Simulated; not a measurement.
All numbers below come from an electronic-structure code, DFT PBE, scalar-relativistic, plane waves, PAW.

Plane waves to 420 eV, a k mesh through Γ of 9×9×9 on the computed 3-atom cell and Gaussian smearing (0.02 eV); no spin polarisation.

```
Zr Cl
1.0
     1.80043    1.03948    6.49043
    -1.80043    1.03948    6.49043
     0.00000   -2.07895    6.49043
Zr Cl
1 2
Direct
  0.98894 0.98894 0.98894
  0.57196 0.57196 0.57196
  0.77210 0.77210 0.77210
```

Problem. Is this geometry at equilibrium? Which atom feels the largest force?

Solution. It isn't. Atom 3 (Cl) feels (0.00, 0.00, -2.77) eV/Å, 2.768 eV/Å in size.

Problem. Give all forces and the stress.

Solution.
| atom | Fx | Fy | Fz |
| --- | --- | --- | --- |
| Zr1 | 0.000 | 0.000 | 2.319 |
| Cl2 | 0.000 | 0.000 | 0.449 |
| Cl3 | 0.000 | 0.000 | -2.768 |
Stress (GPa, compression positive):
```
 -7.87   0.00   0.00
  0.00  -7.87   0.00
  0.00   0.00 -10.30
```

 The cell holds layers, chains or molecules, and where no dispersion correction was added their binding is poorly described.

The PBE single point behind this (3 atoms in its input) took 20 s of wall time on one thread (processor not recorded). The command was `dft run input.yaml --threads 1 --pin off --max-ram 1331MiB --backend cpu --events-out ev --progress --plain --runs-dir out`. The program was a development build.
